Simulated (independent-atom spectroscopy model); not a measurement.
# X-ray fluorescence of Rb₂HgO₂

Material: Rb₂HgO₂, density 5.538 g/cm³ (from a cell in the Crystallography Open Database). Calculated with the Sherman equation for a thick sample under monochromatic light: primary fluorescence only, ideal detector. Only a fixed set of main lines is modelled (Kα, Kβ; from Sc Lℓ, Lη, Lα, Lβ1-4,6,15, Lγ1-3; from Gd Mα and Mβ, which are rough), and Siegbahn partners within 80 eV are merged at their weighted mean. Lines under 1 keV or 0.3 % are left out.

Input settings:

```yaml
task: "xrf"
elements: ["Rb", "Hg", "O"]
counts: [2, 1, 2]
density: 5.538   # g/cm^3
photon_energy: 22.163   # keV
incidence_angle: 60   # deg
take_off_angle: 40   # deg
```

Conditions: 22.163 keV photons, incidence 60°, take-off 40° from the surface.

| energy (keV) | assignment | relative intensity | depth (μm) |
| --- | --- | --- | --- |
| 2.195 | Hg Mα1,2 | 0.36 | 0.62 |
| 8.722 | Hg Lℓ | 1.5 | 7.3 |
| 9.899 | Hg Lα2 | 3.8 | 9.3 |
| 9.989 | Hg Lα1 | 34.3 | 9.4 |
| 10.647 | Hg Lη | 0.66 | 11 |
| 11.481 | Hg Lβ6 | 0.61 | 12 |
| 11.561 | Hg Lβ4 | 3.0 | 12 |
| 11.824 | Hg Lβ1 | 28.8 | 13 |
| 11.923 | Hg Lβ2,15 | 9.7 | 13 |
| 11.992 | Hg Lβ3 | 3.5 | 13 |
| 13.375 | Rb Kα1,2 | 100.0 | 9.7 |
| 13.830 | Hg Lγ1 | 4.8 | 10 |
| 14.158 | Hg Lγ2 | 0.67 | 11 |
| 14.262 | Hg Lγ3 | 0.69 | 9.0 |
| 14.958 | Rb Kβ1,3 | 14.3 | 8.9 |
| 15.185 | Rb Kβ2 | 1.7 | 9.2 |

The depth is the 1/e sampling depth of each line in this geometry.

No peak is listed for O: its lines are not excited, lie outside the range or fall under the cut.
